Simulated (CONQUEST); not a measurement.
# ZrSe2 (P1) in CONQUEST: convergence with scf tolerance

Aim: find how far scf tolerance must go before the results for ZrSe2 settle, at PBE. This setting moves, with any that are tied to it; all else stays.

Program: CONQUEST 1.3. These are calculated values, not measurements. Logs are shortened: lines on timing, memory, paths and dates and some standing lists are left out, and cuts for length are marked.

### 1 The cell of the first run

The typed cell holds 6 atoms: a = 3.798 Å, b = 6.192 Å, c = 6.578 Å, α = 90.00°, β = 90.00°, γ = 90.00°.

The cell isn't the ideal one: atoms moved at random.

### 2 With scf tolerance 0.01

Input file Conquest_input:

```
IO.Title ZrSe2
IO.Coordinates coords.dat
IO.FractionalAtomicCoords T
IO.Iprint 2
IO.Iprint_init 1
General.NumberOfSpecies 2
General.PseudopotentialType hamann
AtomMove.TypeOfRun static
AtomMove.FullStress T
Grid.GridCutoff 120
DM.SolutionMethod diagon
Diag.MPMesh T
Diag.GammaCentred T
Diag.MPMeshX 5
Diag.MPMeshY 3
Diag.MPMeshZ 3
Diag.kT 0.00183747
minE.SCTolerance 0.01
SC.MaxIters 100
IO.AtomChargeOutput T
%block ChemicalSpeciesLabel
1 91.220 Zr
2 78.960 Se
%endblock
```

Input file coords.dat:

```
    7.1771798213     0.0000000000     0.0000000000
    0.0000000000    11.7011841637     0.0000000000
    0.0000000000     0.0000000000    12.4312401053
6
  0.4949500000   0.9998410000   0.5047130000 1 T T T
  0.9949500000   0.9998410000   0.0047130000 1 T T T
  0.4924395000   0.7484490000   0.8347765000 2 T T T
  0.9924395000   0.7484490000   0.3347765000 2 T T T
  0.0062295000   0.2517990000   0.6691635000 2 T T T
  0.5062295000   0.2517990000   0.1691635000 2 T T T
```

Potentials or basis: PseudoDojo NC PBE, SZP, grid cutoff 120 Ha.

Run with:

```sh
$ OMP_NUM_THREADS=1 Conquest
```

Standard output:

```text
Simulation cell dimensions:     7.1772 a0 x    11.7012 a0 x    12.4312 a0

      Atomic coordinates (a0)
         Atom         X         Y         Z  Species
            1    3.5523   11.6993    6.2742        1
            2    7.1409   11.6993    0.0586        1
            3    3.5343    8.7577   10.3773        2
            4    7.1229    8.7577    4.1617        2
            5    0.0447    2.9463    8.3185        2
            6    3.6333    2.9463    2.1029        2

         Monkhorst-Pack mesh:   5 x   3 x   3 gamma-centred
        This calculation includes non-local pseudopotentials,
         with a maximum core radius of      8.21534024

    Job title: ZrSe2
    Job to be run: static calculation

[... 5 lines left out ...]
      Using Fermi-Dirac smearing

    Integration grid size:     36 x   60 x   64

    Integration grid spacing:  0.199 a0 x 0.195 a0 x 0.194 a0

    Number of species:  2
    --------------------------------------------------------
    |   #  mass (au)  Charge (e)  SF Rad (a0)  NSF  Label  |
    --------------------------------------------------------
    |   1     91.220      12.000        8.573   13  Zr     |
    |   2     78.960      16.000        6.579   14  Se     |
    --------------------------------------------------------
          SCF tolerance:                 0.01000000
          SCF iterations:               100

    The functional used will be GGA PBE96

           radial cut-off to be used is taken to be max PAO cut-off radius for this species:    8.215340

           greatest ang. mom. for making density from PAOs:  2

           radial cut-off to be used is taken to be max PAO cut-off radius for this species:    6.366323

           greatest ang. mom. for making density from PAOs:  2
    Minimum blocs/proc is     2160. Maximum blocs/proc is     2160
    set_atom_dens: In set_atomic_density, electrons :      88.000000000000
 matrix_size & matrix_size_padH =           82          82

    Screened ion int: energy:    -441.946910914212 Ha

    new_SC_potl: Starting.  Tolerance:  0.10000E-01

    PulayMixSC: Starting Pulay mixing, A_up =  0.500 A_dn =  0.500
    PulayMixSC: Spin non-polarised calculation.
          Harris-Foulkes Energy            :      -586.417170246714932 Ha
          (TS=0 as O(N) or entropic contribution is negligible)
          DFT Total Energy                 :      -586.300866092338993 Ha
          Total number of electrons        :        87.999999999999559
    PulayMixSC: Pulay iteration     1 residual:              0.15019E-02
    PulayMixSC: reached SCF residual of  0.15019E-02 after      1 iterations
      | Number of electrons      =        88.000000
      |* band energy as 2Tr[K.H] =      -112.214058917386723 Ha
      |  screened ion-ion energy =      -441.946910914212197 Ha
      |  Ha correction           =        -0.147435623171999 Ha
      |  XC correction           =       -32.256200415116076 Ha
      |* Harris-Foulkes energy   =      -586.417170246714932 Ha
      |* DFT total energy        =      -586.300866092338993 Ha
      |  estimated accuracy      =        -0.116304154375939 Ha

    force: Forces on atoms (Ha/a0)
    force:  Atom   X              Y              Z
    force:     1   0.0035971491   0.0003579481  -0.0041025269
    force:     2   0.0035971491   0.0003579481  -0.0041025269
    force:     3   0.0044290065  -0.0003562806   0.0031436854
    force:     4   0.0044290065  -0.0003562806   0.0031436854
    force:     5  -0.0095002959  -0.0005988063   0.0028028585
    force:     6  -0.0095002959  -0.0005988063   0.0028028585

    force: Maximum force :        0.00950030(Ha/a0) on atom         5 in x direction
    force: Force Residual:        0.00725705 Ha/a0
    force: Total stress:         13.69917865     2.36739067     1.41664886 GPa
                             2.36739067    12.69886347     0.43120904
                             1.41664886     0.43120904    14.15058390
    force: Average pressure:    -13.51620867 GPa

    force: Finished force
    get_E_and_F: Change in energy during last step of electronic optimisation: -0.58642E+03

    BIBLIOGRAPHY: Please consider citing the following references in the conquest.bib file

    CONQUEST:         Bowler2002pt, Miyazaki2004, Nakata2020
    Basis:            Bowler2019
    DM:               Bowler:2006xr
    Pseudopotentials: Hamann2013, Bowler2019
    XC functional:    Perdew1996
```

Wall time 24 s (1 thread of AMD EPYC 7B13 (Zen 3), shared host); peak memory 0.73 GiB.

What came out:

* Free energy: -15957.2241 eV
* Pressure: -13.5 GPa
* Band gap on the k mesh: 1.03 eV
* Mulliken charges: Zr +1.31; Se -0.65 e

### 3 With scf tolerance 0.001

Edit Conquest_input of step 2 so:

```diff
@@ -17,3 +17,3 @@
 Diag.kT 0.00183747
-minE.SCTolerance 0.01
+minE.SCTolerance 0.001
 SC.MaxIters 100
```

coords.dat is that of step 2.

Potentials or basis: PseudoDojo NC PBE, SZP, grid cutoff 120 Ha.

Run with:

```sh
$ OMP_NUM_THREADS=1 Conquest
```

It took 27 s on 1 thread of AMD EPYC 7B13 (Zen 3), shared host; peak memory 0.73 GiB.

What came out:

- Free energy: -15956.4324 eV
- Pressure: -5.0 GPa
- Band gap on the k mesh: 0.63 eV
- Mulliken charges: Zr +1.04; Se -0.52 e

### 4 With scf tolerance 0.0001

Edit Conquest_input of step 3 so:

```diff
@@ -17,3 +17,3 @@
 Diag.kT 0.00183747
-minE.SCTolerance 0.001
+minE.SCTolerance 0.0001
 SC.MaxIters 100
```

coords.dat is that of step 3.

Run with:

```sh
$ OMP_NUM_THREADS=1 Conquest
```

Wall time 32 s (1 thread of AMD EPYC 7B13 (Zen 3), shared host); peak memory 0.73 GiB.

Results (log left out):

| Item | Value |
| --- | --- |
| Free energy | -15956.1378 eV |
| Pressure | 3.2 GPa |
| Largest force | 0.513 eV/Å |
| Band gap on the k mesh | 0.24 eV |
| Mulliken charges | Zr +0.65; Se -0.33 e |

### 5 With scf tolerance 1e-05

Edit Conquest_input of step 4 so:

```diff
@@ -17,3 +17,3 @@
 Diag.kT 0.00183747
-minE.SCTolerance 0.0001
+minE.SCTolerance 1e-05
 SC.MaxIters 100
```

coords.dat is that of step 4.

Run with:

```sh
$ OMP_NUM_THREADS=1 Conquest
```

It took 36 s on 1 thread of AMD EPYC 7B13 (Zen 3), shared host; peak memory 0.73 GiB.

The run converged. Its results:

- Free energy: -15956.1370 eV
- Pressure: 2.7 GPa
- Largest force: 0.602 eV/Å
- Band gap on the k mesh: 0.26 eV
- Mulliken charges: Zr +0.67; Se -0.34 e

### 6 With scf tolerance 1e-06

Edit Conquest_input of step 5 so:

```diff
@@ -17,3 +17,3 @@
 Diag.kT 0.00183747
-minE.SCTolerance 1e-05
+minE.SCTolerance 1e-06
 SC.MaxIters 100
```

coords.dat is that of step 5.

Potentials or basis: PseudoDojo NC PBE, SZP, grid cutoff 120 Ha.

Run with:

```sh
$ OMP_NUM_THREADS=1 Conquest
```

Run time: 38 s. Hardware: 1 thread of AMD EPYC 7B13 (Zen 3), shared host; peak memory 0.73 GiB.

Results (log left out):

```
Free energy            : -15956.1370 eV
Pressure               : 2.7 GPa
Largest force          : 0.599 eV/Å
Band gap on the k mesh : 0.26 eV
Mulliken charges       : Zr +0.67; Se -0.34, -0.33 e
```

### 7 With scf tolerance 1e-07

Edit Conquest_input of step 6 so:

```diff
@@ -17,3 +17,3 @@
 Diag.kT 0.00183747
-minE.SCTolerance 1e-06
+minE.SCTolerance 1e-07
 SC.MaxIters 100
```

coords.dat is that of step 6.

Run with:

```sh
$ OMP_NUM_THREADS=1 Conquest
```

Wall time 40 s (1 thread of AMD EPYC 7B13 (Zen 3), shared host); peak memory 0.73 GiB.

It converged, with:

```
Free energy            : -15956.1370 eV
Pressure               : 2.7 GPa
Largest force          : 0.597 eV/Å
Band gap on the k mesh : 0.26 eV
Mulliken charges       : Zr +0.67; Se -0.34, -0.33 e
```

### 8 With scf tolerance 1e-08

Edit Conquest_input of step 7 so:

```diff
@@ -17,3 +17,3 @@
 Diag.kT 0.00183747
-minE.SCTolerance 1e-07
+minE.SCTolerance 1e-08
 SC.MaxIters 100
```

coords.dat is that of step 7.

Run with:

```sh
$ OMP_NUM_THREADS=1 Conquest
```

Wall time 45 s (1 thread of AMD EPYC 7B13 (Zen 3), shared host); peak memory 0.73 GiB.

The run converged. Its results:

- Free energy: -15956.1370 eV
- Pressure: 2.7 GPa
- Largest force: 0.597 eV/Å
- Band gap on the k mesh: 0.26 eV
- Mulliken charges: Zr +0.67; Se -0.34, -0.33 e

### 9 With scf tolerance 1e-09

Edit Conquest_input of step 8 so:

```diff
@@ -17,3 +17,3 @@
 Diag.kT 0.00183747
-minE.SCTolerance 1e-08
+minE.SCTolerance 1e-09
 SC.MaxIters 100
```

coords.dat is that of step 8.

Potentials or basis: PseudoDojo NC PBE, SZP, grid cutoff 120 Ha.

Run with:

```sh
$ OMP_NUM_THREADS=1 Conquest
```

Run time: 51 s. Hardware: 1 thread of AMD EPYC 7B13 (Zen 3), shared host; peak memory 0.73 GiB.

The run converged. Its results:

```
Free energy            : -15956.1370 eV
Pressure               : 2.7 GPa
Largest force          : 0.597 eV/Å
Band gap on the k mesh : 0.26 eV
Mulliken charges       : Zr +0.67; Se -0.34, -0.33 e
```

### 10 Result

| scf tolerance | energy less the tightest run, at zero smearing (meV/atom) | pressure (GPa) | gap on the mesh (eV) | SCF cycles | CPU time (s) | peak memory (GiB) |
| --- | --- | --- | --- | --- | --- | --- |
| 0.01 | -181.43 | -13.52 | 1.027 | 1 | 24 | 0.73 |
| 0.001 | -49.47 | -5.00 | 0.629 | 3 | 27 | 0.73 |
| 0.0001 | -0.09 | 3.21 | 0.243 | 5 | 32 | 0.73 |
| 1e-05 | 0.00 | 2.71 | 0.263 | 7 | 36 | 0.73 |
| 1e-06 | 0.00 | 2.74 | 0.261 | 8 | 38 | 0.73 |
| 1e-07 | 0.00 | 2.74 | 0.261 | 9 | 40 | 0.73 |
| 1e-08 | 0.00 | 2.74 | 0.261 | 11 | 45 | 0.73 |
| 1e-09 | 0.00 | 2.74 | 0.261 | 14 | 51 | 0.73 |

Against the tightest run, the energy stays within 1 meV/atom from 0.0001 on; the pressure stays within 0.1 GPa from 1e-05 on; the gap on the mesh stays within 0.01 eV from 1e-05 on. The tightest run that finished is the yardstick and may itself not be fully converged.

Caveats: the atomic basis is small; an odd mesh through Γ misses points on the zone boundary, where band edges often lie; the basis of atomic orbitals isn't converged, which shifts pressures, moduli and gaps.
